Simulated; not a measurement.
# ZrTaCo₄, space group F-43m: a conversion between chain and input file

With the program, Python API.

Contents of `input.yaml`:
```yaml
crystal:
  lattice:
    - [0.0, 3.415397, 3.415397]
    - [3.415397, 0.0, 3.415397]
    - [3.415397, 3.415397, 0.0]
  atoms:
    - { symbol: Zr, position: [0.0, 0.0, 0.0] }
    - { symbol: Ta, position: [0.75, 0.75, 0.75] }
    - { symbol: Co, position: [0.375101, 0.375101, 0.375101], spin: 2.5 }
    - { symbol: Co, position: [0.874697, 0.375101, 0.375101], spin: -2.5 }
    - { symbol: Co, position: [0.375101, 0.375101, 0.874697], spin: 2.5 }
    - { symbol: Co, position: [0.375101, 0.874697, 0.375101], spin: -2.5 }
magnetization:
  spin_polarized: true
kpoints:
  mp_grid: { kspacing: 0.3 }
hamiltonian:
  xc: pbesol
scf:
  occupations: { method: gaussian, width: 0.1 }
basis:
  ecutwfc: "35 Ry"
output:
  forces: true
  stress: true
relax:
  f_tol: 0.01
```

Run as a notebook:

**Cell 1**
```python
import dft
```

**Cell 2**
```python
calculation = dft.Calculation.from_yaml("input.yaml")
print(calculation.to_python())
```
Output:
```text
(
    az.Lattice.of(((0.0, 3.415397, 3.415397), (3.415397, 0.0, 3.415397), (3.415397, 3.415397, 0.0)))
    .atom("Zr", (0.0, 0.0, 0.0))
    .atom("Ta", (0.75, 0.75, 0.75))
    .atom("Co", (0.375101, 0.375101, 0.375101), moment=2.5)
    .atom("Co", (0.874697, 0.375101, 0.375101), moment=-2.5)
    .atom("Co", (0.375101, 0.375101, 0.874697), moment=2.5)
    .atom("Co", (0.375101, 0.874697, 0.375101), moment=-2.5)
    .calculation()
    .basis(cutoff=476.19925930478996)
    .kpoints(spacing=0.3)
    .functional("pbesol")
    .spin("collinear")
    .occupations(method="gaussian", width=0.1)
    .relax(force_tolerance=0.01)
    .forces()
    .stress()
)
```

The input is only written out: it wasn't run, and its settings aren't tested. The structure comes from a database and needn't be a stable phase.

Cost: the run behind this (6 atoms in its input) needed 0.3 s on one thread of Arm Neoverse V2. The host was shared with other jobs. The program was a development build.
